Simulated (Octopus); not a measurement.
# HgS (Fm-3m) in Octopus: equation of state, part 2 of 2

Octopus 16.4. Earlier steps stand in the parts before.

### 3 Equation of state, PBEsol, 21.30 Å³/atom (volume scaled by 0.98)

inp reads:

```
CalculationMode = gs
UnitsOutput = eV_Angstrom
PeriodicDimensions = 3
ExperimentalFeatures = yes
PseudopotentialSet = pseudodojo_pbesol
%LatticeParameters
 1*angstrom | 1*angstrom | 1*angstrom
%
%LatticeVectors
 0 | 2.7720344692 | 2.7720344692
 2.7720344692 | 0 | 2.7720344692
 2.7720344692 | 2.7720344692 | 0
%
%ReducedCoordinates
 "Hg" | 0 | 0 | 0
 "S" | 0.5 | 0.5 | 0.5
%
%Spacing
 0.14519440*angstrom | 0.14519440*angstrom | 0.14519440*angstrom
%
DerivativesOrder = 8
%KPointsGrid
 8 | 8 | 8
%
KPointsUseSymmetries = yes
XCFunctional = gga_x_pbe_sol + gga_c_pbe_sol
SmearingFunction = fermi_dirac
Smearing = 0.05*eV
ExtraStates = 6
Eigensolver = chebyshev_filter
ConvRelDens = 3e-7
MaximumIter = 120
```

Potentials or basis: pseudodojo_pbesol (PseudoDojo 0.4, PBEsol).

Command:

```
$ OMP_NUM_THREADS=1 octopus > out.log
```

out.log:

```text
Running octopus

[... 13 lines left out ...]

Input: [AllElectronType = no]
Input: [PseudopotentialSet = pseudodojo_pbesol]
Reading Coordinates from ReducedCoordinates block

****************************** Species *******************************
  Species 'Hg'
    type             : pseudopotential
    file             : 'Hg.upf'
    file format      : UPF2
    valence charge   : 20.0
    atomic number    :  80
    form on file     : kleinman-bylander
    lmax             : 3
    llocal           : -1
    projectors per l : 2
    total projectors : 8
    application form : kleinman-bylander
    orbitals         : 10
    bound orbitals   : 10

  Species 'S'
    type             : pseudopotential
    file             : 'S.upf'
    file format      : UPF2
    valence charge   : 6.0
    atomic number    :  16
    form on file     : kleinman-bylander
    lmax             : 2
    llocal           : -1
    projectors per l : 2
    total projectors : 6
    application form : kleinman-bylander
    orbitals         :  4
    bound orbitals   :  4

**********************************************************************

***************************** Symmetries *****************************
Space group No.  225
International: Fm-3m
[... 311 lines left out ...]
     19      28       20.964546    0.000000   ( 1.5E-01)

Density of states:

----------------------------%----------------------------%------------
----------------------------%----------------------------%%-----------
----------------------------%----------------------------%%-----------
----------------------------%----------------------------%%-----------
----------------------------%----------------------------%%-----------
----------------------------%----------------------------%%-----%-----
----------------------------%----------------------------%%%----%-----
%---------------------------%------------------------%---%%%%---%-%---
%---------------------------%------------------------%---%%%%%%%%%%%%-
%---------------------------%------------------------%---%%%%%%%%%%%%-
                                                            ^

Fermi energy =     4.210104 eV

**********************************************************************

*********************** SCF CYCLE ITER #    2 ************************
 etot  = -4.82722479E+03 abs_ev   =  1.49E+01 rel_ev   =  2.54E-02
 ediff =        1.65E+00 abs_dens =  5.16E-01 rel_dens =  1.99E-02
Matrix vector products: 725
Converged eigenvectors: 0
[... 139 lines left out ...]
*********************** SCF CYCLE ITER #   14 ************************
 etot  = -4.83199868E+03 abs_ev   =  5.51E-06 rel_ev   =  9.32E-09
 ediff =        2.03E-06 abs_dens =  8.11E-07 rel_dens =  3.12E-08
Matrix vector products: 725
Converged eigenvectors: 0

#  State  KPoint  Eigenvalue [eV]  Occupation    Error
      1       1     -109.949675    2.000000   ( 4.7E-08)
      1       2     -109.949672    2.000000   ( 4.6E-08)
      1       3     -109.949671    2.000000   ( 3.2E-08)
      1       4     -109.949667    2.000000   ( 3.1E-08)
      1       5     -109.949665    2.000000   ( 4.5E-08)
      1       6     -109.949665    2.000000   ( 4.4E-08)
      1      10     -109.949661    2.000000   ( 4.7E-08)
      1       7     -109.949660    2.000000   ( 4.4E-08)
[... 23 lines left out ...]
     19      14       17.643331    0.000000   ( 7.1E-03)
     19      10       17.676320    0.000000   ( 2.0E-02)
     19      28       17.851723    0.000000   ( 4.1E-02)
     19      21       17.861891    0.000000   ( 1.2E-02)
     19      26       17.863903    0.000000   ( 1.5E-02)
     19      17       18.006709    0.000000   ( 3.1E-02)
     19      29       18.261111    0.000000   ( 2.6E-02)
     19      24       18.525361    0.000000   ( 3.7E-02)

Density of states:

----------------------------------------------------------%-----------
----------------------------------------------------------%-----------
----------------------------------------------------------%-----------
----------------------------------------------------------%-----------
----------------------------%-----------------------------%-----------
----------------------------%-----------------------------%-----------
----------------------------%-----------------------------%------%----
----------------------------%-----------------------------%------%----
%---------------------------%--------------------------%--%%%%---%-%%-
%---------------------------%--------------------------%--%%%%%%%%%%%-
                                                             ^

Fermi energy =     4.482873 eV

**********************************************************************

Info: SCF converged in   14 iterations

** Warning:
**   Some of the states are not fully converged!

Info: Number of matrix-vector products:      10150
Info: Finished writing information to 'restart/gs'.

Octopus emitted 18 warnings.
```

It took 2.5 min on 1 thread of Intel Xeon 6975P-C (Granite Rapids), shared host; peak memory 0.7 GiB.

Results:

| Quantity | Value |
| --- | --- |
| Free energy | -4832.0073 eV |
| Band gap on the k mesh | none (metal or under the smearing width) |

### 4 Equation of state, PBEsol, 22.17 Å³/atom (volume scaled by 1.02)

inp, as its differences from that of step 3:

```diff
@@ -9,5 +9,5 @@
 %LatticeVectors
- 0 | 2.7720344692 | 2.7720344692
- 2.7720344692 | 0 | 2.7720344692
- 2.7720344692 | 2.7720344692 | 0
+ 0 | 2.809247426 | 2.809247426
+ 2.809247426 | 0 | 2.809247426
+ 2.809247426 | 2.809247426 | 0
 %
@@ -18,3 +18,3 @@
 %Spacing
- 0.14519440*angstrom | 0.14519440*angstrom | 0.14519440*angstrom
+ 0.14714355*angstrom | 0.14714355*angstrom | 0.14714355*angstrom
 %
```

Command:

```
$ OMP_NUM_THREADS=1 octopus > out.log
```

It took 2.5 min on 1 thread of Intel Xeon 6975P-C (Granite Rapids), shared host; peak memory 0.69 GiB.

Results (log left out):

* Free energy: -4831.9559 eV
* Band gap on the k mesh: none (metal or under the smearing width)

### 5 Equation of state, PBEsol, 20.87 Å³/atom (volume scaled by 0.96)

inp, as its differences from that of step 4:

```diff
@@ -9,5 +9,5 @@
 %LatticeVectors
- 0 | 2.809247426 | 2.809247426
- 2.809247426 | 0 | 2.809247426
- 2.809247426 | 2.809247426 | 0
+ 0 | 2.7530473358 | 2.7530473358
+ 2.7530473358 | 0 | 2.7530473358
+ 2.7530473358 | 2.7530473358 | 0
 %
@@ -18,3 +18,3 @@
 %Spacing
- 0.14714355*angstrom | 0.14714355*angstrom | 0.14714355*angstrom
+ 0.14419988*angstrom | 0.14419988*angstrom | 0.14419988*angstrom
 %
@@ -32 +32,6 @@
 MaximumIter = 120
+%Output
+ density | cube
+ elf | cube
+ potential | cube
+%
```

Command:

```
$ OMP_NUM_THREADS=1 octopus > out.log
```

Wall time 2.4 min (1 thread of Intel Xeon 6975P-C (Granite Rapids), shared host); peak memory 0.7 GiB.

It converged, with:

- Free energy: -4832.0240 eV
- Band gap on the k mesh: none (metal or under the smearing width)

### 6 Equation of state, PBEsol, 22.60 Å³/atom (volume scaled by 1.04)

inp, as its differences from that of step 5:

```diff
@@ -9,5 +9,5 @@
 %LatticeVectors
- 0 | 2.7530473358 | 2.7530473358
- 2.7530473358 | 0 | 2.7530473358
- 2.7530473358 | 2.7530473358 | 0
+ 0 | 2.8274898036 | 2.8274898036
+ 2.8274898036 | 0 | 2.8274898036
+ 2.8274898036 | 2.8274898036 | 0
 %
@@ -18,3 +18,3 @@
 %Spacing
- 0.14419988*angstrom | 0.14419988*angstrom | 0.14419988*angstrom
+ 0.14809905*angstrom | 0.14809905*angstrom | 0.14809905*angstrom
 %
```

Potentials or basis: pseudodojo_pbesol (PseudoDojo 0.4, PBEsol).

Command:

```
$ OMP_NUM_THREADS=1 octopus > out.log
```

Run time: 2.3 min. Hardware: 1 thread of Intel Xeon 6975P-C (Granite Rapids), shared host; peak memory 0.7 GiB.

Results (log left out):

| Item | Value |
| --- | --- |
| Free energy | -4831.9230 eV |
| Band gap on the k mesh | none (metal or under the smearing width) |

### 7 Equation of state, PBEsol, 20.43 Å³/atom (volume scaled by 0.94)

inp, as its differences from that of step 6:

```diff
@@ -9,5 +9,5 @@
 %LatticeVectors
- 0 | 2.8274898036 | 2.8274898036
- 2.8274898036 | 0 | 2.8274898036
- 2.8274898036 | 2.8274898036 | 0
+ 0 | 2.7337946267 | 2.7337946267
+ 2.7337946267 | 0 | 2.7337946267
+ 2.7337946267 | 2.7337946267 | 0
 %
@@ -18,3 +18,3 @@
 %Spacing
- 0.14809905*angstrom | 0.14809905*angstrom | 0.14809905*angstrom
+ 0.14319146*angstrom | 0.14319146*angstrom | 0.14319146*angstrom
 %
```

Command:

```
$ OMP_NUM_THREADS=1 octopus > out.log
```

Wall time 2.3 min (1 thread of Intel Xeon 6975P-C (Granite Rapids), shared host); peak memory 0.7 GiB.

It converged, with:

| Quantity | Value |
| --- | --- |
| Free energy | -4832.0334 eV |
| Band gap on the k mesh | none (metal or under the smearing width) |

### 8 Equation of state, PBEsol, 23.04 Å³/atom (volume scaled by 1.06)

inp, as its differences from that of step 7:

```diff
@@ -9,5 +9,5 @@
 %LatticeVectors
- 0 | 2.7337946267 | 2.7337946267
- 2.7337946267 | 0 | 2.7337946267
- 2.7337946267 | 2.7337946267 | 0
+ 0 | 2.8454997784 | 2.8454997784
+ 2.8454997784 | 0 | 2.8454997784
+ 2.8454997784 | 2.8454997784 | 0
 %
@@ -18,3 +18,3 @@
 %Spacing
- 0.14319146*angstrom | 0.14319146*angstrom | 0.14319146*angstrom
+ 0.14904238*angstrom | 0.14904238*angstrom | 0.14904238*angstrom
 %
@@ -32,6 +32 @@
 MaximumIter = 120
-%Output
- density | cube
- elf | cube
- potential | cube
-%
```

Command:

```
$ OMP_NUM_THREADS=1 octopus > out.log
```

Run time: 2.5 min. Hardware: 1 thread of Intel Xeon 6975P-C (Granite Rapids), shared host; peak memory 0.7 GiB.

Results (log left out):

| Item | Value |
| --- | --- |
| Free energy | -4831.8855 eV |
| Band gap on the k mesh | none (metal or under the smearing width) |

### 9 Equation of state, PBEsol

Potentials or basis: pseudodojo_pbesol (PseudoDojo 0.4, PBEsol).

No new run: the results of the series are fitted here.

Results:

```yaml
Equilibrium_volume: "20.16 Å³/atom (rough: see the caveat)"
Bulk_modulus: 76 GPa (rough)
```

Energy against volume, from the lowest point:
| volume (Å³/atom) | energy (meV/atom) |
| --- | --- |
| 20.431 | 0.00 |
| 20.866 | 4.69 |
| 21.301 | 13.03 |
| 21.736 | 24.30 |
| 22.170 | 38.72 |
| 22.605 | 55.20 |
| 23.040 | 73.94 |

Caveat: the minimum lies near or beyond the end of the volumes run; the number of grid points is fixed, so the spacing changes with the cell, which shifts volumes and moduli.
